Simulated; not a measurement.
A run of the program is set up as follows.

Contents of input.yaml:

```yaml
crystal:
  lattice:
    - [0.0, 2.035, 2.035]
    - [2.035, 0.0, 2.035]
    - [2.035, 2.035, 0.0]
  atoms:
    - { symbol: Au, position: [0.0, 0.0, 0.0] }
kpoints:
  mp_grid: { grid: [11, 11, 11] }
  band_path:
    path:
      - [0.0, 0.0, 0.0]
      - [0.5, 0.0, 0.5]
      - [0.5, 0.25, 0.75]
      - [0.375, 0.375, 0.75]
      - [0.0, 0.0, 0.0]
      - [0.5, 0.5, 0.5]
      - [0.625, 0.25, 0.625]
      - [0.5, 0.25, 0.75]
    npoints: 12
scf:
  occupations: { method: fermi_dirac, width: 0.05 }
hamiltonian:
  xc: r2scan
  pseudopotentials: { kind: all_electron, lapw: { basis_error: 0.001 } }
output:
  forces: true
  stress: true
  eigenvalues: true
```

Potentials or basis: all-electron LAPW, scalar-relativistic.

Launch:

```bash
$ dft run input.yaml --threads 1 --pin off --max-ram 3072MiB --backend cpu --events-out ev --progress --plain --runs-dir out
```

(1) Estimate the band gap along the path.

(2) Predict the pressure.

## Answers

(1) none (metal or under the smearing width).

(2) 6.8 GPa.

Caveat: spin-orbit coupling is left out, which moves the levels of the heavy elements.

Timing: the r2SCAN band structure behind this needed 13 s of wall time on one thread of Arm Neoverse V1, with a peak memory of 0.31 GiB. The host was shared, and the program was a development build.
